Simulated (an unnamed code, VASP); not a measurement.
## One calculation of TlCl, two programs

```
Tl Cl
1.0
     0.00000    3.23206    3.23206
     3.23206    0.00000    3.23206
     3.23206    3.23206    0.00000
Tl Cl
1 1
Direct
  0.00000 0.00000 0.00000
  0.50000 0.50000 0.50000
```

The cell comes from a database or a generator and needn't be the stable form of this composition.

Alike in both runs: functional PBE; dispersion D3(BJ); k mesh 8 × 8 × 8; occupations gaussian, width 0.02 eV; no spin polarisation.

The unnamed code relaxed the structure, and its values are those at the end. VASP's run is a single point on that final structure, the one shown.

|  | VASP | unnamed code |
| --- | --- | --- |
| version | VASP 6.6.1 | unnamed code |
| potentials or method | VASP PAW PBE potentials, release 64 (Tl_d, Cl) | scalar-relativistic, plane waves, PAW |
| plane-wave cutoff (eV) | 520 | 420 |
| valence electrons in the cell | 20 | 20 |

```tsv
	VASP	unnamed code	unnamed code less VASP
gap on the k mesh at the Fermi level (eV)	2.47	2.46	-0.008
least direct gap on the mesh (eV)	2.47	2.46	-0.008
pressure (GPa)	-0.1	0.0	+0.06
```

The unnamed code warned: «dispersion_switch_in_reach».

Caveats: spin-orbit coupling is left out, which as a rule narrows the gap of such compounds by several tenths of an eV. A k mesh can miss the band edges. Expect the measured gap to be larger: semilocal functionals such as PBE lack the derivative discontinuity.

Time and hardware:

|  | unnamed code | VASP |
| --- | --- | --- |
| wall time | 5.5 s | not given |
| run on | 1 thread | 1 core |
| processor | Arm Neoverse V1 | Intel Xeon Platinum 8175M (Skylake/Cascade Lake) |
| launch command | `dft run input.yaml --threads 1 --pin off --max-ram 2560MiB --backend cpu --events-out ev --progress --plain --runs-dir out` | `mpirun -np 1 vasp_std > vasp.out` |

Each run was timed once on a host shared with other jobs, which can slow it. The unnamed code's time covers its whole relaxation, of 3 steps. The unnamed code was a development build.
